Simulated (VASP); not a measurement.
Here is a VASP 6.6.1 calculation.

File INCAR:

```
SYSTEM = La8H15
PREC = Accurate ; ENCUT = 520
EDIFF = 1E-6 ; ISMEAR = -1
SIGMA = 0.05 ; LREAL = Auto
LASPH = .True. ; NELM = 60
ALGO = Fast ; ISIF = 2
LWAVE = .False. ; LCHARG = .False.
GGA = PE ; IVDW = 12
NBANDS = 68
```

Contents of KPOINTS:

```
Automatic mesh
0
Gamma
  2 2 2
  0 0 0
```

Contents of POSCAR:

```
La8H15
1.0
    0.0000000000      5.7024600000      5.7024600000
    5.7024600000      0.0000000000      5.7024600000
    5.7024600000      5.7024600000      0.0000000000
La H
8 15
Direct
   -0.0074616920      0.0264710318     -0.0175625958
   -0.0019728328      0.0005699295      0.5028969953
   -0.0046909579      0.5113845603     -0.0017974699
   -0.0073740105      0.4745934211      0.5194687907
    0.5139010182     -0.0068391536     -0.0051030608
    0.5004243783      0.0103201075      0.5089294796
    0.5015905416      0.4961718276      0.0081368392
    0.4843962080      0.5145586291      0.5035633744
    0.1240254206      0.1560116160      0.1085408753
    0.3867804421      0.3715238686      0.3842201436
    0.1815970651      0.0545817068      0.6387681808
    0.1330829151      0.6201884801      0.1211407007
    0.3592572328      0.8689670774      0.3995205578
    0.1139858938      0.6238184924      0.5971808658
    0.3407564455      0.9351841135      0.8752626060
    0.6319027227      0.1092335589      0.1434117907
    0.8669240994      0.3948822087      0.3775212803
    0.6405393462      0.0837971682      0.6119025824
    0.8906331653      0.3671222595      0.8658193131
    0.6221262403      0.6055719812      0.1777390810
    0.9014442890      0.8340523213      0.3586434626
    0.6321043900      0.6408549994      0.5997674688
    0.8917554880      0.8745348499      0.8573668206
```

Potentials or basis: VASP PAW PBE potentials, release 64 (La, H).

Command:

```sh
$ cat potpaw_PBE.64/La/POTCAR potpaw_PBE.64/H/POTCAR > POTCAR
$ mpirun -np 1 vasp_std > vasp.out
```

Question: Estimate the pressure.

Answer: -2.4 GPa.

Question: Predict the largest force.

Answer: 1.670 eV/Å.

Question: Estimate the dispersion energy per atom.

Answer: -0.180 eV.

Question: Estimate the band gap on the k mesh.

Answer: None (metal or under the smearing width).

Forces in eV/Å, atoms in the order of the input:
```
La  -0.397  1.324 -0.849
La  -0.543 -0.264  0.203
La   0.041 -0.028 -0.331
La  -0.178 -0.564  1.132
La   0.357  0.066 -0.291
La  -1.604 -0.171 -0.430
La   0.290  0.048  0.231
La  -0.133  0.653 -0.233
H   -0.197  0.251 -0.314
H   -0.019 -0.336 -0.077
H    0.693 -1.064 -0.447
H    0.047 -0.022 -0.004
H   -0.215 -0.154  0.337
H    0.509  0.459  0.240
H   -0.512  0.435 -0.041
H    0.088 -0.391  0.131
H   -0.379 -0.178 -0.326
H    1.030  0.704  0.688
H    0.635 -0.139 -0.004
H   -0.593 -0.778  0.635
H    0.524 -0.098  0.215
H    0.220  0.240 -0.324
H    0.335  0.007 -0.139
```

Caveat: the k mesh is coarse (spacing up to 0.48 Å⁻¹), so the values aren't converged. The run has no spin-orbit coupling, so splittings on La are missing.

Timing: the PBE+D3(BJ) single point behind this (23 atoms in its input) took 21 min of wall time on one MPI rank of Intel Xeon 6975P-C (Granite Rapids). The host was shared with other jobs.
